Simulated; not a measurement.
## HgWO4: reading a single point

```yaml
crystal:
  lattice:
    - [0.00000, 6.03148, 0.00000]
    - [5.71185, -3.01574, 0.00000]
    - [2.03517, 0.00000, -4.74796]
  atoms:
    - { symbol: W, position: [0.18680, 0.00000, 0.75000] }
    - { symbol: W, position: [0.81320, 0.00000, 0.25000] }
    - { symbol: Hg, position: [0.50000, 0.50000, 0.00000] }
    - { symbol: Hg, position: [0.00000, 0.50000, 0.50000] }
    - { symbol: O, position: [0.18840, 0.19320, 0.97090] }
    - { symbol: O, position: [0.99520, 0.80680, 0.52910] }
    - { symbol: O, position: [0.81160, 0.80680, 0.02910] }
    - { symbol: O, position: [0.00480, 0.19320, 0.47090] }
    - { symbol: O, position: [0.48110, 0.23020, 0.52770] }
    - { symbol: O, position: [0.25090, 0.76980, 0.97230] }
    - { symbol: O, position: [0.51890, 0.76980, 0.47230] }
    - { symbol: O, position: [0.74910, 0.23020, 0.02770] }
```

Method: PBE, no spin polarisation; PAW, plane waves to 420 eV, 5×5×5 Γ-centred mesh, fermi-dirac occupations (width 0.1 eV), atoms fixed.

Stress: The pressure is 5.5 GPa (compression positive), so with the atoms held at these fractions the cell would first expand. The principal stresses 3.5, 6.2, 7.0 GPa differ, so its shape would change too.
Band edges: Within 0.7 eV of the edges, the states project mainly on O p (85 %) below the gap and on Hg s (34 %), W d (33 %) and O p (18 %) above it.
Contacts: W–O at 1.74 Å: least valence density 1.70 e/Å³ and ELF 0.35 there. Hg–O at 2.05 Å: least valence density 0.79 e/Å³ and ELF 0.22 there. Both are smooth PAW fields, read partly inside the augmentation spheres.
Electronic structure: The gap is 2.48 eV, indirect (the least direct gap found is 2.65 eV).

Origin: a database entry at a rescaled volume. Caveats: no spin-orbit coupling, which can shift this gap by tenths of an eV.

Timing: the run behind this (12 atoms in its input) took 2.2 min of wall time on one thread (processor not recorded). The program was a development build.
